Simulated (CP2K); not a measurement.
## TlCl: one setting at a time in CP2K

Simulated with CP2K 2026.2. This is a test of settings. The cell began as a measured structure and was relaxed with r2SCAN+rVV10 in plane waves (unnamed code). All runs are without spin polarisation.

It is cubic, Pm-3m (No. 221); a = 3.794 Å in the conventional setting, 27.30 Å³ an atom. Tl is surrounded by 8 Cl at 3.29 Å; Cl is surrounded by 8 Tl at 3.29 Å.

The base run uses PBE in the DZVP-MOLOPT-SR basis.

```
&GLOBAL
 PROJECT run
 RUN_TYPE ENERGY_FORCE
 PRINT_LEVEL LOW
&END GLOBAL
&FORCE_EVAL
 METHOD QS
 STRESS_TENSOR ANALYTICAL
 &DFT
  BASIS_SET_FILE_NAME BASIS_MOLOPT
  POTENTIAL_FILE_NAME GTH_POTENTIALS
  &QS
   EXTRAPOLATION USE_GUESS
  &END QS
  &MGRID
   CUTOFF 350
   REL_CUTOFF 50
  &END MGRID
  &XC
   &XC_FUNCTIONAL PBE
   &END XC_FUNCTIONAL
  &END XC
  &KPOINTS
   SCHEME MONKHORST-PACK 5 5 5
   SYMMETRY F
   FULL_GRID F
  &END KPOINTS
  &SCF
   ADDED_MOS 8
   EPS_SCF 1e-6
   MAX_SCF 80
   &DIAGONALIZATION
   &END DIAGONALIZATION
   &MIXING
    METHOD BROYDEN_MIXING
    ALPHA 0.3
   &END MIXING
   &SMEAR
    METHOD FERMI_DIRAC
    ELECTRONIC_TEMPERATURE [K] 232
   &END SMEAR
   &PRINT
    &ITERATION_INFO
    &END ITERATION_INFO
   &END PRINT
  &END SCF
  &PRINT
   &BAND_STRUCTURE
    FILE_NAME bands.bs
    ADDED_MOS 6
    &KPOINT_SET
     UNITS B_VECTOR
     SPECIAL_POINT 0.00000000 0.00000000 0.00000000
     NPOINTS 0
    &END KPOINT_SET
    &KPOINT_SET
     UNITS B_VECTOR
     SPECIAL_POINT 0.00000000 0.50000000 0.00000000
     NPOINTS 0
    &END KPOINT_SET
    &KPOINT_SET
     UNITS B_VECTOR
     SPECIAL_POINT 0.50000000 0.50000000 0.00000000
     NPOINTS 0
    &END KPOINT_SET
    &KPOINT_SET
     UNITS B_VECTOR
     SPECIAL_POINT 0.50000000 0.50000000 0.50000000
     NPOINTS 0
    &END KPOINT_SET
    &KPOINT_SET
     UNITS B_VECTOR
     SPECIAL_POINT 0.00000000 0.00000000 0.50000000
     NPOINTS 0
    &END KPOINT_SET
   &END BAND_STRUCTURE
  &END PRINT
 &END DFT
 &SUBSYS
  &CELL
   A 3.79363469 0.00000000 0.00000000
   B 0.00000000 3.79363469 0.00000000
   C -0.00000000 0.00000000 3.79363469
  &END CELL
  &COORD
   SCALED
   Tl 0.00000000 0.00000000 -0.00000000
   Cl 0.50000000 0.50000000 0.50000000
  &END COORD
  &KIND Tl
   BASIS_SET DZVP-MOLOPT-SR-GTH
   POTENTIAL GTH-PBE
  &END KIND
  &KIND Cl
   BASIS_SET DZVP-MOLOPT-SR-GTH
   POTENTIAL GTH-PBE
  &END KIND
 &END SUBSYS
 &PRINT
  &STRESS_TENSOR
  &END STRESS_TENSOR
  &FORCES
  &END FORCES
 &END PRINT
&END FORCE_EVAL
```

Command: `cp2k.psmp -i run.inp`. It took 8.2 s on 2 threads of Arm Neoverse V1, on a shared host, peak memory 0.23 GiB.

It converged with a gap of 1.94 eV and a pressure of 2.53 GPa (positive in compression). Pressures on CP2K's grid carry noise of some tenths of a GPa.

Each further run moved one setting: ELECTRONIC_TEMPERATURE (smearing temperature in K); CUTOFF (density grid cutoff in Ry); XC_FUNCTIONAL (functional, with the PBE potentials kept); KPOINTS (Monkhorst-Pack mesh). Changes are from the base run, which isn't itself converged in every setting; energies of another Hamiltonian, functional, basis or charge aren't compared, and those at a high electronic temperature are mostly its entropy term. CP2K's gap is over the listed points.

```
                      setting  how it ended  gap change (eV)  energy change (meV/atom)  pressure change (GPa)  time (s)
ELECTRONIC_TEMPERATURE = 3000     converged             0.00                      -0.3                   0.00       8.1
                CUTOFF = 1000     converged             0.00                       0.0                   0.00        11
                 CUTOFF = 200     converged             0.00                      -0.4                   0.01       8.6
         XC_FUNCTIONAL = OLYP     converged             0.41                         –                   3.17       8.9
              KPOINTS = 4x4x4     converged             0.00                      -1.2                   0.00       7.4
CUTOFF = 60 (poor on purpose)     converged            -0.02                      -4.3                  -0.62       7.4
```

ELECTRONIC_TEMPERATURE = 3000 changes nothing that matters here. CUTOFF = 1000 changes nothing that matters here. CUTOFF = 200 changes nothing that matters here.

Spin-orbit coupling is left out; in compounds of Pb, Bi, Tl or Hg it can lower a gap by up to about 1 eV, split its edges or invert the bands.
